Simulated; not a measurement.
Cs$_{2}$CoF$_{6}$: levels along high-symmetry lines

```
Cs Co F
1.0
     0.00000    4.45700    4.45700
     4.45700    0.00000    4.45700
     4.45700    4.45700    0.00000
Cs Co F
2 1 6
Cartesian
  2.2285 2.2285 2.2285
  6.6855 6.6855 6.6855
  0.0000 0.0000 0.0000
  1.7382 4.4570 4.4570
  4.4570 1.7382 4.4570
  7.1758 4.4570 4.4570
  4.4570 7.1758 4.4570
  4.4570 4.4570 1.7382
  4.4570 4.4570 7.1758
```

Atoms are numbered in the order listed.

The cell comes from COD entry 1532033, which wasn't checked; take it as a given geometry.

Semilocal functionals without U often leave such compounds metallic or with too small a gap, and the real magnetic order may differ.

The magnetic state is the one reached from the start moments; no search over orders was made, so it needn't be the ground state.

Spin–orbit coupling is left out, though it moves levels of the heavy atoms by tenths of an eV or more.

Method: DFT, PBE, all-electron LAPW, scalar-relativistic.

Numerical set-up: a Γ-centred 6×6×6 k mesh, Fermi–Dirac smearing of 0.05 eV, basis error target 0.5 meV/atom, spin-polarised from start moments Co3 2 μB, ending with a cell moment of 1.00 μB.

Points in fractions of the reciprocal vectors of this cell: Γ (0, 0, 0), X (0.5, 0, 0.5), U (0.625, 0.25, 0.625), K (0.375, 0.375, 0.75), L (0.5, 0.5, 0.5), W (0.5, 0.25, 0.75). The path joins them by straight lines in the order Γ–X–U–K–Γ–L–W–X; legs that retrace an earlier one aren't tabulated. Energies are in eV from the Fermi level.

Q: Is there a gap?

A: None at this level of theory (metallic, semimetallic, or a small gap that the functional closes).

Q: List the levels between -14 and 8 eV at the symmetry points.

A: 
Γ spin-up: -6.70 (×3), -6.04 (×3), -5.81 (×2), -5.64, -4.58 (×3), -4.15 (×3), -2.79 (×3), -2.52 (×3), -2.05 (×3), -0.71 (×3), 2.00 (×2), 5.56, 6.82 (×2), 7.64 (×3)
Γ spin-down: -6.64 (×3), -6.03 (×3), -5.63 (×2), -5.61, -4.29 (×3), -4.13 (×3), -2.70 (×3), -2.46 (×3), -1.96 (×3), 0.02 (×3), 2.37 (×2), 5.57, 6.82 (×2), 7.64 (×3)
X spin-up: -6.32, -6.24 (×2), -6.04 (×2), -5.81, -5.70, -5.64, -5.40, -5.37, -4.95 (×2), -4.39 (×2), -4.34, -2.88, -2.87, -2.78 (×2), -2.47 (×2), -2.11 (×2), -2.06, -0.91, -0.79 (×2), 1.80, 2.01, 7.04, 7.16, 7.38, 7.80
X spin-down: -6.27, -6.23 (×2), -5.97 (×2), -5.64, -5.63, -5.57, -5.36, -5.08, -4.70 (×2), -4.36 (×2), -4.31, -2.82, -2.80, -2.71 (×2), -2.41 (×2), -2.03 (×2), -1.97, -0.13, -0.02 (×2), 2.16, 2.38, 7.06, 7.17, 7.39, 7.81
U spin-up: -6.34, -6.23, -6.15 (×2), -5.96, -5.78, -5.74, -5.71, -5.42, -5.25, -5.09, -4.90, -4.41, -4.34, -4.33, -2.83, -2.78, -2.77, -2.76, -2.59, -2.49, -2.11, -2.10, -2.07, -0.88, -0.82, -0.79, 1.84, 1.98, 7.12, 7.54, 7.63, 7.69
U spin-down: -6.30, -6.21, -6.14, -6.09, -5.91, -5.70, -5.62, -5.59, -5.39, -4.98, -4.84, -4.65, -4.38, -4.31, -4.30, -2.75, -2.71, -2.70, -2.69, -2.53, -2.43, -2.02 (×2), -1.98, -0.10, -0.05, -0.02, 2.21, 2.35, 7.13, 7.55, 7.64, 7.70
K spin-up: -6.34, -6.23, -6.15 (×2), -5.96, -5.78, -5.74, -5.71, -5.42, -5.25, -5.09, -4.90, -4.41, -4.34, -4.33, -2.83, -2.78, -2.77, -2.76, -2.59, -2.49, -2.11, -2.10, -2.07, -0.88, -0.82, -0.79, 1.84, 1.98, 7.12, 7.54, 7.63, 7.69
K spin-down: -6.30, -6.21, -6.14, -6.09, -5.91, -5.70, -5.62, -5.59, -5.39, -4.98, -4.84, -4.65, -4.38, -4.31, -4.30, -2.75, -2.71, -2.70, -2.69, -2.53, -2.43, -2.02 (×2), -1.98, -0.10, -0.05, -0.02, 2.21, 2.35, 7.13, 7.55, 7.64, 7.70
L spin-up: -6.43 (×2), -6.12 (×2), -5.93, -5.92, -5.81 (×2), -5.44, -5.32, -4.76 (×2), -4.49, -4.24 (×2), -2.82 (×2), -2.77, -2.75, -2.48 (×2), -2.09 (×3), -0.86, -0.77 (×2), 1.94 (×2), 6.81, 7.89
L spin-down: -6.37 (×2), -6.11 (×2), -5.92, -5.91, -5.63 (×2), -5.41, -5.04, -4.50 (×2), -4.46, -4.21 (×2), -2.74 (×2), -2.72, -2.67, -2.43 (×2), -2.00, -2.00 (×2), -0.08, -0.01 (×2), 2.31 (×2), 6.82, 7.90
W spin-up: -6.33, -6.21, -6.13 (×2), -6.01, -5.77, -5.74, -5.68, -5.42, -5.19 (×2), -4.92, -4.38, -4.36 (×2), -2.83 (×2), -2.73, -2.65 (×2), -2.52, -2.11, -2.08 (×2), -0.85 (×2), -0.79, 1.85, 1.97, 7.20, 7.51 (×2)
W spin-down: -6.30, -6.19, -6.10 (×2), -5.94, -5.68, -5.61, -5.59, -5.39, -4.92 (×2), -4.68, -4.35, -4.33 (×2), -2.76 (×2), -2.65, -2.59 (×2), -2.48, -2.03, -1.99 (×2), -0.08 (×2), -0.02, 2.22, 2.34, 7.21, 7.53 (×2)

The run behind this (9 atoms in its input) took 11 min (wall time) on 4 threads (processor not recorded). The program was a development build.
